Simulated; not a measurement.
# CrCdF6 (R-3)

All numbers are calculated (r²SCAN+U, U_eff = 3.0 eV (Dudarev form) on Cr d, fully localised double counting, collinear spin, scalar-relativistic, 500 eV, PAW set soft_2 (made for PBE), 5×5×5 mesh, Gaussian smearing of 0.05 eV) with a plane-wave PAW code.

```
Cr Cd F
1.0
     2.57000    1.48379    4.69167
    -2.57000    1.48379    4.69167
     0.00000   -2.96758    4.69167
Cr Cd F
1 1 6
Direct
  0.00000 0.00000 0.00000
  0.50000 0.50000 0.50000
  0.22000 0.63000 0.92500
  0.92500 0.22000 0.63000
  0.63000 0.92500 0.22000
  0.78000 0.37000 0.07500
  0.07500 0.78000 0.37000
  0.37000 0.07500 0.78000
```

The structure is that of a cell as deposited in COD, unrelaxed.

Cell and atoms stay fixed. Atoms count from 1 in the text and from 0 in parts of the program's output.

Two runs on this cell converged from different starts. The ends of their outputs, energies left out (λ are the eigenvalues of a shell's occupation matrix):

Run A:

```
Magnetization: 2.0000 μB (39.0000 up, 37.0000 down)
Absolute magnetization: 2.2648 μB (∫|ρ↑−ρ↓|, with the PAW one-centre terms)
Per-site moments (μB) at R_I (Å): [(1.70346, 0.76212), (-0.00076, 0.92021), (-0.00802, 0.76212), (-0.00802, 0.76212), (-0.00802, 0.76212), (-0.00802, 0.76212), (-0.00802, 0.76212), (-0.00802, 0.76212)]
Fermi energy:    3.185238 eV
--- Forces (eV/Å), atoms counted from 1 ---
  atom   1  Cr     0.00000000     0.00000000     0.00000000
  atom   2  Cd     0.00000000     0.00000000     0.00000000
  atom   3  F     -0.36363350     0.01363971     0.12443480
  atom   4  F      0.17000441    -0.32173571     0.12443480
  atom   5  F      0.19362909     0.30809599     0.12443480
  atom   6  F      0.36363350    -0.01363971    -0.12443480
  atom   7  F     -0.17000441     0.32173571    -0.12443480
  atom   8  F     -0.19362909    -0.30809599    -0.12443480
--- Stress (GPa, compression-positive) ---
       -2.565682      -0.000021       0.000000
        0.000021      -2.565682       0.000000
        0.000000       0.000000      -1.494834
  P = ⅓ Tr σ = -2.2087 GPa (-22.087 kbar)
--- Löwdin populations: 8 sites ---
  site symbol       q [e]    m [muB]
     0     Cr     12.1424     1.9121
     1     Cd     18.3526     0.0075
     2      F      7.5325    -0.0017
     3      F      7.5325    -0.0017
     4      F      7.5325    -0.0017
     5      F      7.5325    -0.0017
     6      F      7.5325    -0.0017
     7      F      7.5325    -0.0017
--- Occupation matrices: 1 shell (run DFT+U table (all-electron-ortho-atomic); ε = 4.89e-3) ---
  Cr0 d_3D up     Tr n = 2.8691  λ = 0.270 0.335 0.335 0.965 0.965
  Cr0 d_3D dn     Tr n = 0.9633  λ = 0.125 0.125 0.166 0.274 0.274
```

Run B:

```
Magnetization: 2.0000 μB (39.0000 up, 37.0000 down)
Absolute magnetization: 2.2863 μB (∫|ρ↑−ρ↓|, with the PAW one-centre terms)
Per-site moments (μB) at R_I (Å): [(1.70602, 0.76212), (-0.00393, 0.92021), (-0.02095, 0.76212), (0.00039, 0.76212), (-0.00333, 0.76212), (-0.02095, 0.76212), (0.00039, 0.76212), (-0.00333, 0.76212)]
Fermi energy:    3.176008 eV
--- Forces (eV/Å), atoms counted from 1 ---
  atom   1  Cr     0.00000000     0.00000000     0.00000000
  atom   2  Cd     0.00000000     0.00000000     0.00000000
  atom   3  F     -0.52434967     0.01848642     0.27404510
  atom   4  F      0.04846697    -0.18297373     0.03166905
  atom   5  F      0.18772222     0.22497551     0.08719429
  atom   6  F      0.52434967    -0.01848642    -0.27404510
  atom   7  F     -0.04846697     0.18297373    -0.03166905
  atom   8  F     -0.18772222    -0.22497551    -0.08719429
--- Stress (GPa, compression-positive) ---
       -3.338954       0.114155       0.521375
        0.114551      -1.966826      -0.338444
        0.521582      -0.338373      -1.479347
  P = ⅓ Tr σ = -2.2617 GPa (-22.617 kbar)
--- Löwdin populations: 8 sites ---
  site symbol       q [e]    m [muB]
     0     Cr     12.1397     1.9129
     1     Cd     18.3454     0.0017
     2      F      7.5200    -0.0186
     3      F      7.5429     0.0101
     4      F      7.5381     0.0048
     5      F      7.5200    -0.0186
     6      F      7.5429     0.0101
     7      F      7.5381     0.0048
--- Occupation matrices: 1 shell (run DFT+U table (all-electron-ortho-atomic); ε = 2.00e-2, under-converged) ---
  Cr0 d_3D up     Tr n = 2.8677  λ = 0.270 0.325 0.345 0.963 0.964
  Cr0 d_3D dn     Tr n = 0.9615  λ = 0.125 0.128 0.161 0.272 0.276
```

Question: Which run lies higher in energy, by how much, and why?

Answer: Run B, by 6.0 meV/atom. Run B has 2 d electrons in filled orbitals, 2 of them unpaired, the high-spin filling, a gap of 1.51 eV and a whole-number cell moment of 2 μB, as a collinear insulator must have; run A has 2 d electrons in filled orbitals, 2 of them unpaired, the high-spin filling, a gap of 1.62 eV and a whole-number cell moment of 2 μB, as a collinear insulator must have. Run B kept 2 symmetry operations, run A 6. Flag on run B: occupations loosely converged. Both fill the same number of orbitals in each spin, so they differ in which orbitals are filled. With J = 0 the Hubbard energy is (U/2) Σ λ(1 − λ), a penalty on fractional natural occupations. The sums Σ λ(1 − λ) over the cell's shells are 1.46 for run A and 1.47 for run B, which at U/2 = 1.50 eV give 2.197 and 2.199 eV per cell. The two differ by 0.002 eV, within U times the program's tolerance on the occupations (0.02), so the energy difference isn't parted into terms.

With one Cr ion in the cell, Cr moments can't oppose each other.

In the lower state the fixed cell carries a pressure of -2.2 GPa and forces up to 0.38 eV/Å; relaxing would change energies and could change the order of close states.

Run B started from: random orbitals: single harmonics, high spin, moments Cr1 2.00 μB, occupations held until the density converged. Run A started from: random orbitals: pairs of harmonics, high spin, moments Cr1 2.00 μB, occupations held for 5 iterations. At this level the cell was started in 11 ways. Run A holds the lowest state found for this cell, which doesn't make it the ground state. Spin–orbit coupling is left out. U wasn't fitted or computed for this material, so the results show what this U gives and needn't match the real solid. The program marks an occupation table as loosely converged. Gaps are Kohn–Sham gaps over the k-mesh alone and may be smaller between its points.

Run times: 11 timed runs behind this (inputs of 8 atoms) took 11 s to 4 min of wall time each (median 78 s), on 8 threads of Arm Neoverse V1. Launch command: `dft run input.yaml --threads 8 --pin off --max-ram 12288MiB --backend cpu --events-out ev --progress --plain --runs-dir out`. The hosts were shared, so the times are rough. The program was a development build.
